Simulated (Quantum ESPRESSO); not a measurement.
A calculation with Quantum ESPRESSO 7.5 of MnAu (native input, structure typed inline):

File pw.in:

```
&CONTROL
  calculation = 'scf'
  prefix = 'pwscf'
  outdir = './tmp'
  pseudo_dir = './pseudo'
  tprnfor = .true.
  tstress = .true.
  disk_io = 'low'
/
&SYSTEM
  ibrav = 0
  nat = 2
  ntyp = 2
  ecutwfc = 45
  ecutrho = 360
  nbnd = 23
  occupations = 'smearing'
  smearing = 'fd'
  degauss = 0.00367493
  nspin = 2
  starting_magnetization(1) = 0
  starting_magnetization(2) = 0.2667
/
&ELECTRONS
  conv_thr = 4d-10
  electron_maxstep = 120
  mixing_beta = 0.3
/
ATOMIC_SPECIES
Au   196.9666 au_pbesol_v1.uspp.F.UPF
Mn    54.9380 mn_pbesol_v1.5.uspp.F.UPF
CELL_PARAMETERS angstrom
   3.2077580700    0.0000000000    0.0000000000
   0.0000000000    3.2077580700    0.0000000000
   0.0000000000    0.0000000000    3.2077580700
ATOMIC_POSITIONS crystal
Au     0.0000000000    0.0000000000    0.0000000000
Mn     0.5000000000    0.5000000000    0.5000000000
K_POINTS automatic
8 8 8 0 0 0
```

Contents of pp_density.in:

```
&INPUTPP
  prefix = 'pwscf'
  outdir = './tmp'
  filplot = 'density.dat'
  plot_num = 0
/
&PLOT
  nfile = 1
  filepp(1) = 'density.dat'
  iflag = 3
  output_format = 6
  fileout = 'density.cube'
/
```

The input pp_potential.in:

```
&INPUTPP
  prefix = 'pwscf'
  outdir = './tmp'
  filplot = 'potential.dat'
  plot_num = 11
/
&PLOT
  nfile = 1
  filepp(1) = 'potential.dat'
  iflag = 3
  output_format = 6
  fileout = 'potential.cube'
/
```

The input pp_spin.in:

```
&INPUTPP
  prefix = 'pwscf'
  outdir = './tmp'
  filplot = 'spin.dat'
  plot_num = 6
/
&PLOT
  nfile = 1
  filepp(1) = 'spin.dat'
  iflag = 3
  output_format = 6
  fileout = 'spin.cube'
/
```

Potentials or basis: GBRV 1.5 PBEsol.

Run with:

```bash
$ OMP_NUM_THREADS=1 mpirun -n 2 pw.x -nk 2 -in pw.in > pw.out
$ OMP_NUM_THREADS=1 mpirun -n 1 pp.x -in pp_density.in > pp_density.out
$ OMP_NUM_THREADS=1 mpirun -n 1 pp.x -in pp_potential.in > pp_potential.out
$ OMP_NUM_THREADS=1 mpirun -n 1 pp.x -in pp_spin.in > pp_spin.out
```

The cell comes from a database or a generator and needn't be the stable form of this composition.

Task: Write the same calculation in another form: ASE script, structure from a P1 CIF.

Result: As run:

Contents of run.py:

```python
import numpy as np
from ase.calculators.espresso import Espresso, EspressoProfile
from ase.io import read

atoms = read('MnAu.cif')
atoms.set_initial_magnetic_moments([0.0, 4.0])

input_data = {
    'control': {'calculation': 'scf', 'prefix': 'pwscf', 'outdir': './tmp', 'tprnfor': True, 'tstress': True, 'disk_io': 'nowf'},
    'system': {'ecutwfc': 45.0, 'ecutrho': 360.0, 'nbnd': 23, 'occupations': 'smearing', 'smearing': 'fd', 'degauss': 0.00367493, 'nspin': 2},
    'electrons': {'conv_thr': 4e-10, 'electron_maxstep': 120, 'mixing_beta': 0.3},
}
pseudopotentials = {'Au': 'au_pbesol_v1.uspp.F.UPF', 'Mn': 'mn_pbesol_v1.5.uspp.F.UPF'}
profile = EspressoProfile(command='mpirun -n 2 pw.x -nk 2', pseudo_dir='pseudo')
dft = Espresso(profile=profile, input_data=input_data, pseudopotentials=pseudopotentials, kpts=(8, 8, 8), koffset=(0, 0, 0))
atoms.calc = dft

print(f'energy {atoms.get_potential_energy():.8f} eV')
print('forces (eV/A)')
print(np.round(atoms.get_forces(), 6))
print('stress (eV/A^3, Voigt)')
print(np.round(atoms.get_stress(), 8))
print(f'Fermi level {dft.get_fermi_level():.4f} eV')
```

Contents of MnAu.cif:

```cif
data_MnAu
_cell_length_a 3.20775807
_cell_length_b 3.20775807
_cell_length_c 3.20775807
_cell_angle_alpha 90.00000000
_cell_angle_beta 90.00000000
_cell_angle_gamma 90.00000000
_space_group_name_H-M_alt 'P1'
_space_group_name_Hall 'P 1'
_space_group_IT_number 1
loop_
_space_group_symop_operation_xyz
'x,y,z'
loop_
_atom_site_label
_atom_site_type_symbol
_atom_site_symmetry_multiplicity
_atom_site_Wyckoff_symbol
_atom_site_fract_x
_atom_site_fract_y
_atom_site_fract_z
_atom_site_occupancy
Au1 Au 1 a 0.0000000000 0.0000000000 0.0000000000 1
Mn1 Mn 1 a 0.5000000000 0.5000000000 0.5000000000 1
```

Potentials or basis: GBRV 1.5 PBEsol.

The run is started by

```console
$ OMP_NUM_THREADS=1 python run.py
```

Both were run:

|  | native input, structure typed inline | ASE script, structure from a P1 CIF |
| --- | --- | --- |
| Pressure | -6.1 GPa | -6.1 GPa |
| Band gap on the k mesh | none (metal or under the smearing width) | none (metal or under the smearing width) |
| Net moment | 4.09 μB per cell | 4.09 μB per cell |
| Absolute moment | 4.23 μB per cell | 4.23 μB per cell |
| Site moments | Au +0.08; Mn +3.91 μB | Au +0.08; Mn +3.91 μB |
| Valence electrons inside the program's atomic spheres | Au 9.11; Mn 13.59 | Au 9.11; Mn 13.59 |

Keys that steer only the numerical path or the files written may differ.

Timing: of two timed runs behind this (PBEsol single point; inputs of 2 atoms), the shorter took 21 s of wall time and the longer 25 s, on 2 MPI ranks of Arm Neoverse V1. The hosts were shared, so the times are rough.
